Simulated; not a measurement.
## Notes on a calculation: LaAlGe

**What was measured.** A cell as deposited of tetragonal LaAlGe (space group I4_1md), temperature not stated, from the Crystallography Open Database (1991), has a, c = 4.336, 14.828 Å and 23.23 Å³/atom.

Method: r²SCAN, scalar-relativistic; no spin polarisation; PAW, 500 eV, 10×10×10 k-mesh, Gaussian smearing of 0.05 eV; PAW files: the program's generated set soft_2.

The chain of runs began from a cell as deposited in COD, expanded in volume.

The start, 1 % over the database's volume:

```
La Al Ge
1.0
    -2.17520    2.17520    7.43863
     2.17520   -2.17520    7.43863
     2.17520    2.17520   -7.43863
La Al Ge
2 2 2
Direct
  0.75000 0.75000 0.00000
  0.50000 0.00000 0.50000
  0.33230 0.33230 0.00000
  0.08230 0.58230 0.50000
  0.16600 0.16600 0.00000
  0.91600 0.41600 0.50000
```

The runs in order:

| run | level | k-mesh | kind | V (Å³/atom) | P (GPa) | E − E(final) (meV/atom) | gap on the mesh (eV) |
| --- | --- | --- | --- | --- | --- | --- | --- |
| 1 | PBE, 420 eV | 6×6×6 | cell and atoms relaxed | 23.68 | 0.0 | – | metal |
| 2 | r²SCAN | 10×10×10 | shape and atoms relaxed, volume fixed | 23.68 | -0.3 | 0.1 | metal |
| 3 | r²SCAN | 10×10×10 | shape and atoms relaxed, volume fixed | 23.58 | 0.0 | 0.0 | metal |

The final structure (symmetry read at 0.01 Å). The structure is tetragonal, space group I4_1md (No. 109). Conventional cell: a = 4.380 Å, b = 4.380 Å, c = 14.754 Å, α = 90.00°, β = 90.00°, γ = 90.00°. Around La (site symmetry 2mm) lie 6 Ge at 3.29 to 3.33 Å and 6 Al at 3.29 to 3.33 Å. Al (site symmetry 2mm) is surrounded by 3 Ge at 2.46 to 2.51 Å. Ge (site symmetry 2mm) is surrounded by 3 Al at 2.46 to 2.51 Å. (Shells end 15 % past the nearest neighbour.)

At the final geometry the gap, band path included, is zero (metallic). The equation of state gives B0 = 74 GPa. Against the elements' standard states, run alike and uncorrected, the formation energy is -0.80 eV/atom. The runs in the table took roughly 6 core-minutes.

**Against experiment.** r²SCAN gives 4.380, 14.754 Å and 23.58 Å³/atom, +1.5 % in volume (+0.5 % in length) from the database's cell. The axes miss by +1.0 %, −0.5 %, so errors cancel in the volume. The static lattice lacks zero-point motion and thermal expansion, roughly 0.7 to 1.8 % in volume at 300 K (room temperature assumed) by Grüneisen's rule, γ·3k_BT/(B0·V0) with γ of 1 to 2.5, so this level's own overestimate is larger than the figure, nearer 2.2 to 3.3 %.

No spin–orbit coupling, a notable omission for heavy elements.
